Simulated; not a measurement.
The system is Mg3Fe.

```
Fe Mg
1.0
     2.93339    0.00000    0.00000
     0.00000    4.66957    0.00000
     0.00000    0.00000    5.14882
Fe Mg
1 3
Direct
  0.00000 0.00000 0.15881
  0.00000 0.50000 0.85784
  0.50000 0.50000 0.32017
  0.50000 0.00000 0.66317
```

The cell comes from a database or a generator and needn't be the stable form of this composition.

Base run:

| Property | Result |
| --- | --- |
| Program | unnamed code |
| Functional | PBE |
| Potentials or basis | built-in PAW |
| Cutoff | 420 eV (not typed: the program's choice for these potentials) |
| k mesh | 8 × 5 × 5 |
| Occupations | fermi-dirac, width 0.05 eV |
| Spin | collinear spin, ferromagnetic start |
| Starting moments | [4.5, 0.0, 0.0, 0.0] μB |
| Fixed moment | 4.5 μB |

Its results: pressure 7.8 GPa; site moments Fe +3.31; Mg +0.17, +0.11, +0.14 μB; largest force 0.548 eV/Å.

Task: The run is repeated on the same cell with these changes: fixed moment from 4.5 μB to 6 μB; moments at the start from [4.5, 0.0, 0.0, 0.0] to [6.0, 0.0, 0.0, 0.0]. What comes out?

Result: Pressure 12.6 GPa; site moments Fe +3.73; Mg +0.30, +0.24, +0.29 μB; largest force 0.699 eV/Å.

Caveats: the total moment is fixed, so each spin has its own Fermi level; the thresholds are loose for stress.

Run times: of two timed runs behind this (PBE single point; inputs of 4 atoms), the shorter needed 16 s of wall time and the longer 23 s, on 2 threads of Arm Neoverse V1. Launch command: `dft run input.yaml --threads 2 --pin off --max-ram 5632MiB --backend cpu --events-out ev --progress --plain --runs-dir out`. The hosts were shared, and the program was a development build.
